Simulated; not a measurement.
# Al2O3 (R-3): settings compared

The runs below take Al2O3 through band structure, with BLYP, LDA, PBE.

Everything below comes from runs of the program. Logs are shortened: lines on timing, memory, paths and dates and some standing lists are left out, and cuts for length are marked.

### Step 1. The crystal as given

It takes space group R-3 (No. 148, trigonal). The conventional cell has a = 4.798 Å, b = 4.798 Å, c = 13.388 Å, α = 90.00°, β = 90.00°, γ = 120.00°. Around Al (site symmetry 3) lie 6 O at 1.83 to 2.00 Å. Around Al (site symmetry -3) lie 6 O at 1.92 Å. Al (site symmetry -3) has 6 O at 1.91 Å as nearest neighbours. O (site symmetry 1) is surrounded by 4 Al at 1.83 to 2.00 Å.

Measurements of this composition are mostly on another form, of space group No. 167.

### Step 2. Band structure, BLYP

input.yaml

```yaml
crystal:
  lattice:
    - [2.3988000139, 1.3849478338, 4.4627087]
    - [-2.3988000139, 1.3849478338, 4.4627087]
    - [0.0, -2.7698956675, 4.4627087]
  atoms:
    - { symbol: Al, position: [0.69319815, 0.69319815, 0.69319815] }
    - { symbol: Al, position: [0.30680185, 0.30680185, 0.30680185] }
    - { symbol: Al, position: [0.5, 0.5, 0.5] }
    - { symbol: Al, position: [0.0, 0.0, 0.0] }
    - { symbol: O, position: [0.10797252, 0.39603771, 0.72036147] }
    - { symbol: O, position: [0.27963853, 0.89202748, 0.60396229] }
    - { symbol: O, position: [0.60396229, 0.27963853, 0.89202748] }
    - { symbol: O, position: [0.39603771, 0.72036147, 0.10797252] }
    - { symbol: O, position: [0.72036147, 0.10797252, 0.39603771] }
    - { symbol: O, position: [0.89202748, 0.60396229, 0.27963853] }
hamiltonian:
  xc: blyp
  pseudopotentials: { kind: paw }
kpoints:
  mp_grid: { grid: [7, 7, 7] }
  band_path:
    path:
      - [[0.0, 0.0, 0.0], [0.5, 0.0, 0.0], [0.5, 0.2308730922, -0.2308730922]]
      - [[0.7691269078, 0.5, 0.2308730922], [0.5, 0.5, 0.5], [0.0, 0.0, 0.0], [0.3654365461, 0.0, -0.3654365461]]
      - [[0.6345634539, 0.3654365461, 0.0], [0.5, 0.5, 0.0], [0.6345634539, 0.6345634539, 0.2308730922], [0.5, 0.5, 0.5]]
      - [[0.5, 0.0, 0.0], [0.7691269078, 0.3654365461, 0.3654365461]]
    npoints: 10
scf:
  occupations: { method: fermi_dirac, width: 0.05 }
  n_extra_bands: 25
output:
  forces: true
  stress: true
  eigenvalues: true
  fatbands: false
  write_density: true
  write_potential: true
  elf: true
  volumetric_format: npy
```

Potentials or basis: built-in PAW.

The run is started by

```sh
$ dft run input.yaml --threads 4 --pin off --max-ram 11264MiB --backend cpu --events-out ev --progress --plain --runs-dir out
```

The program printed:

```text
Warning: RAYON_NUM_THREADS=4 ignored (pool sized by the plan → 4); use --threads N
scf.n_extra_bands = 25 over 24 filled bands (N_el = 48.0): the run solves 49 bands
Engine: dft, aarch64-unknown-linux-gnu
Pseudopotentials: kind: paw
Pseudopotential: Al, paw, valence charge 3, recommended cutoff 420 eV (normal), Al.paw
Pseudopotential: O, paw, valence charge 6, recommended cutoff 420 eV (normal), O.paw
Functional definition: BLYP
  parameter beta = 0.0042
  parameter a = 0.04918
  parameter b = 0.132
  parameter c = 0.2533
  parameter d = 0.349
  exchange = b88_x(beta = beta)
  correlation = lyp_c(a = a, b = b, c = c, d = d)
Crystal: 10 atoms, lattice volume = 88.956 Å³
Basis set: ecut = 420 eV, 1725 PW (Γ), exchange–correlation on 72×72×72 points (8 copies of the dense FFT grid, shifted against one another)
Bands: 49, of which v1, the nominal top of the filled ones, is band 24 counted from 1 (23 counted from 0)
Symmetry: 6 space group operations
Space group: R-3 (ITA 148), of the structure as read, at distance tolerance 4.5e-5 Å
k-points: 60 of 343
Non-local potential: Al, projectors of the file, l = 0: 2, l = 1: 2, l = 2: 1
Non-local potential: O, projectors of the file, l = 0: 2, l = 1: 2, l = 2: 1
PAW form: soft (Blöchl's): semilocal exchange-correlation on the pseudo side does not see the compensation charge
PAW frozen core: Al, regenerated for the run's functional, and the local potential with it (the file was generated under x = pbe(κ = 0.804, μ = 0.2195149727645171), c = pbe(β = 0.06672455060314922))
PAW frozen core: O, regenerated for the run's functional, and the local potential with it (the file was generated under x = pbe(κ = 0.804, μ = 0.2195149727645171), c = pbe(β = 0.06672455060314922))
PAW one-centre angular grid: Al, 110 points (default); XC on 64 Gauss nodes
PAW one-centre angular grid: O, 110 points (default); XC on 64 Gauss nodes
Initial density: superposition of atomic densities (neutral atoms: chi_scale 0, normalization atom), corrected by the library's trained network
Initial wavefunctions: pseudopotential atomic-orbital guess
Functional: x = b88, c = lyp
SCF iter   1: F=—  HF=-5594.299965 eV  |F-HF|=—  |Δ(HF+E_count)|=         —  Δρ=2.06e-2  dr2=2.51e-1  ethr=1.77e-3  ⟨swp⟩=5.9  Hψ=14470  notcnv=0  defer=496
preconditioner: auto → Resta (q_TF=auto, 2.462 Å⁻¹)  ε∞=2.7  [insulator: Δε(μ)=6.427 eV  Ē_g=21.010 eV  σ=0.050 eV  W_gap=1.00  n_scr=20 (ndim 8)  ℏωp=27.3 eV  f_vac=0.004  D(μ)=0.00/eV (n_scr^D=0)  ε∞_Penn≈2.7]
SCF iter   2: F=—  HF=-5594.231079 eV  |F-HF|=—  |Δ(HF+E_count)|=   6.89e-2  Δρ=6.51e-3  dr2=2.96e-2  ethr=5.23e-4  ⟨swp⟩=3.0  Hψ=4615  notcnv=0  defer=1122
SCF iter   3: F=—  HF=-5594.223992 eV  |F-HF|=—  |Δ(HF+E_count)|=   7.09e-3  Δρ=1.03e-3  dr2=5.69e-4  ethr=6.17e-5  ⟨swp⟩=2.0  Hψ=3291  notcnv=0  defer=1122
SCF iter   4: F=—  HF=-5594.224204 eV  |F-HF|=—  |Δ(HF+E_count)|=   2.12e-4  Δρ=6.43e-5  dr2=2.12e-6  ethr=1.19e-6  ⟨swp⟩=2.0  Hψ=3046  notcnv=0  defer=1122
SCF iter   5: F=—  HF=-5594.224186 eV  |F-HF|=—  |Δ(HF+E_count)|=   1.75e-5  Δρ=1.85e-5  dr2=1.61e-7  ethr=4.41e-9  ⟨swp⟩=2.0  Hψ=3246  notcnv=0  defer=1122
SCF iter   6: F=-5594.224187 eV  HF=-5594.224187 eV  |F-HF|=1.90e-9  |Δ(HF+E_count)|=   1.75e-7  Δρ=2.52e-6  dr2=3.85e-9  ethr=2.08e-10  ⟨swp⟩=16.1  Hψ=23391  notcnv=0
SCF 1 converged in 6 iterations: F = -5594.224187 eV  dr2 = 3.85e-9
NSCF: frozen V_eff on 94 k-points
SCF converged after 6 iterations
Free energy (F): -5594.224187 eV
Harris-Foulkes:  -5594.224187 eV  (|F-HF|=1.90e-9)
Internal energy: -5594.224187 eV  (E = F + TS)
E sigma→0 (E₀):  -5594.224187 eV
Fermi energy:    10.535294 eV
--- Per-component energies (eV) ---
  E_band       = 51.172856
  E_kinetic    = 1188.031951
  E_local      = -2161.488890  (includes V_loc(G=0)·N_el)
  E_nonlocal   = 330.800973
  E_hartree    = 809.798135
  E_xc         = -606.663261
  E_vxc        = -686.681510  (∫ρ·V_xc dr)
  E_paw        = -2857.413184  (= ΣΔE_a)
  E_vpaw       = -239.100567  (= ΣTr[D̂ρ^β])
  E_aug_tail   = 0.015564  (compensation charges beyond the density's cutoff)
  E_ewald      = -2297.370271
  E_core_change = 0.064796  (= ΣΔE_core)
  E_smearing   = -0.000000  (= −TS)
  E_closure    = -0.000000  (closes the sum)
  Σ components = -5594.224187   (vs F -5594.224187, Δ=0.00e0)
--- Forces (eV/Å), atoms counted from 1 ---
  atom   1  Al    -0.00000000     0.00000000     0.19516628
  atom   2  Al     0.00000000    -0.00000000    -0.19516628
  atom   3  Al     0.00000000     0.00000000     0.00000000
  atom   4  Al     0.00000000     0.00000000     0.00000000
  atom   5  O     -0.04119133    -0.10067697     0.20306413
  atom   6  O     -0.10778448    -0.01466575    -0.20306413
  atom   7  O      0.06659315    -0.08601122    -0.20306413
  atom   8  O     -0.06659315     0.08601122     0.20306413
  atom   9  O      0.10778448     0.01466575     0.20306413
  atom  10  O      0.04119133     0.10067697    -0.20306413
  max |Σ_I F_I| component: 2.78e-17 eV/Å
--- Stress (GPa, compression-positive) ---
       11.890960      -0.000026      -0.000000
        0.000026      11.890960      -0.000000
       -0.000000      -0.000000      11.064931
  P = ⅓ Tr σ = 11.6156 GPa (116.156 kbar)
--- Band table (eV; the first three rows and the last of 60) ---
  k-point 0: bands = ["-11.7936", "-9.4407", "-9.1067", "-9.1067", "-9.0932", "-9.0932", "0.7785", "1.8827", "2.3196", "2.3196", "2.5920", "2.9262", "2.9262", "4.2623", "4.5428", "5.9092", "5.9092", "6.3147", "6.3147", "6.5248", "6.5248", "7.2445", "7.2694", "7.2694", "13.5870", "16.5740", "18.2754", "19.2590", "19.2590", "19.2798", "19.8083", "20.3265", "20.3265", "20.5223", "21.4381", "21.9540", "21.9540", "22.1199", "22.1199", "23.5272", "23.6979", "24.2510", "24.5050", "24.5050", "25.7122", "25.7122", "27.9123", "28.2019", "28.2019"]
  k-point 1: bands = ["-11.6937", "-9.4789", "-9.2938", "-9.2452", "-9.0157", "-8.9804", "0.8403", "1.7561", "2.1135", "2.2714", "2.7930", "3.1114", "3.2625", "4.5251", "4.8670", "5.6142", "5.7751", "6.1883", "6.3155", "6.3614", "6.4181", "7.0186", "7.2343", "7.2731", "14.0310", "16.8704", "17.8925", "18.8333", "19.0765", "19.2830", "19.7562", "20.1985", "20.5087", "20.8597", "21.2110", "21.8734", "21.9080", "22.0680", "22.3918", "23.2451", "23.5504", "23.9013", "24.7080", "24.9980", "25.0828", "25.8676", "27.1932", "27.5176", "28.2087"]
  k-point 2: bands = ["-11.4074", "-9.8388", "-9.3767", "-9.3065", "-9.0106", "-8.9327", "0.9962", "1.4709", "2.1979", "2.3936", "2.7344", "3.7412", "3.9510", "4.8708", "5.1426", "5.2224", "5.4608", "5.6972", "6.0116", "6.2792", "6.4217", "6.7604", "7.1485", "7.2031", "15.0428", "17.3386", "17.3952", "18.0932", "18.6566", "19.0890", "19.6765", "19.9087", "20.3542", "20.8515", "21.2216", "21.7773", "21.8520", "22.2885", "22.7033", "22.8690", "23.2982", "23.8358", "24.3051", "24.9107", "25.3738", "26.2326", "26.4925", "27.0671", "28.2624"]
  k-point 59: bands = ["-11.3099", "-10.0414", "-9.3777", "-9.3071", "-8.9787", "-8.9385", "1.3821", "1.9322", "2.6212", "2.8426", "3.1835", "3.2850", "3.7408", "4.3549", "4.6127", "5.0327", "5.2928", "5.5567", "5.9834", "6.0575", "6.3395", "6.4275", "7.0280", "7.1722", "16.0107", "16.2339", "17.9752", "18.7838", "19.2387", "19.6429", "19.6740", "19.9738", "20.4932", "20.6082", "20.8151", "21.8552", "21.9476", "22.3353", "22.4032", "22.9762", "23.5587", "23.7885", "23.9771", "24.4513", "24.5667", "25.2093", "27.5852", "27.6594", "28.6748"]
```

Wall time 8 s (4 threads of Arm Neoverse V1, shared host); peak memory 0.56 GiB.

What came out:

| Property | Result |
| --- | --- |
| Free energy | -5594.2242 eV |
| Pressure | 11.6 GPa |
| Largest force | 0.230 eV/Å |
| Band gap on the k mesh | 6.30 eV, indirect (least direct gap 6.32 eV) |
| Band gap along the path | 6.30 eV, indirect (least direct gap 6.32 eV) |

Forces in eV/Å, atoms in the order of the input:
```
Al   0.000  0.000  0.195
Al   0.000  0.000 -0.195
Al   0.000  0.000  0.000
Al   0.000  0.000  0.000
O   -0.041 -0.101  0.203
O   -0.108 -0.015 -0.203
O    0.067 -0.086 -0.203
O   -0.067  0.086  0.203
O    0.108  0.015  0.203
O    0.041  0.101 -0.203
```

Levels at the corners of the path, in eV from the valence-band top:
| point | band 22 | band 23 | band 24 | band 25 | band 26 | band 27 |
| --- | --- | --- | --- | --- | --- | --- |
| Γ | -0.05 | -0.02 | -0.02 | 6.30 | 9.28 | 10.98 |
| L | -0.87 | -0.22 | -0.22 | 9.33 | 9.47 | 9.69 |
| B1 | -0.77 | -0.50 | -0.29 | 9.42 | 9.71 | 10.05 |
| B | -0.77 | -0.50 | -0.29 | 9.42 | 9.71 | 10.05 |
| Z | -0.80 | -0.07 | -0.07 | 8.47 | 8.62 | 10.68 |
| Γ | -0.05 | -0.02 | -0.02 | 6.30 | 9.28 | 10.98 |
| X | -0.70 | -0.43 | -0.31 | 9.19 | 9.69 | 9.92 |
| Q | -0.70 | -0.43 | -0.31 | 9.19 | 9.69 | 9.92 |
| F | -0.74 | -0.43 | -0.39 | 9.54 | 9.56 | 10.17 |
| P1 | -0.73 | -0.59 | -0.32 | 9.70 | 9.73 | 10.10 |
| Z | -0.80 | -0.07 | -0.07 | 8.47 | 8.62 | 10.68 |
| L | -0.87 | -0.22 | -0.22 | 9.33 | 9.47 | 9.69 |
| P | -0.73 | -0.59 | -0.32 | 9.70 | 9.73 | 10.10 |

Caveat: the pressure holds a Pulay correction of +1.0 GPa for the finite cutoff; the PAW data sets come from PBE, with cores solved anew for the run's functional, which leaves a small shift of forces and pressure. A hybrid or GW would open this gap; BLYP tends to underestimate it.

(Part 1 of 3 ends here.)
